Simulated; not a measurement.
Runs of the program on Te. Symmetry: P3_121, No. 152, trigonal system. The conventional cell has a = 4.454 Å, b = 4.454 Å, c = 5.924 Å, α = 90.00°, β = 90.00°, γ = 120.00°. Around Te (site symmetry 2) lie 2 Te at 2.86 Å.

| level | cutoff (eV) | pressure (GPa) | largest force (eV/Å) |
| --- | --- | --- | --- |
| r2SCAN | 215 | (a) | 0.10 |
| PBE | 215 | 1.5 | (b) |
| LDA | 216 | -1.9 | 0.05 |
| PBEsol | 215 | -0.9 | 0.10 |

Alike in all rows: task band structure; potentials or basis all-electron LAPW, scalar-relativistic; no spin polarisation; cell as given; k mesh 7 × 7 × 5; smearing fermi-dirac 0.05 eV; basis error allowed 0.002 eV/atom.

Fill in the values left out.

(a) 0.9; (b) 0.14.

Run times: 4 timed runs behind this (inputs of 3 atoms) needed 41 to 53 s of wall time each, on 2 threads of AMD EPYC 7R43 (Zen 3). The hosts were shared, and the program was a development build.
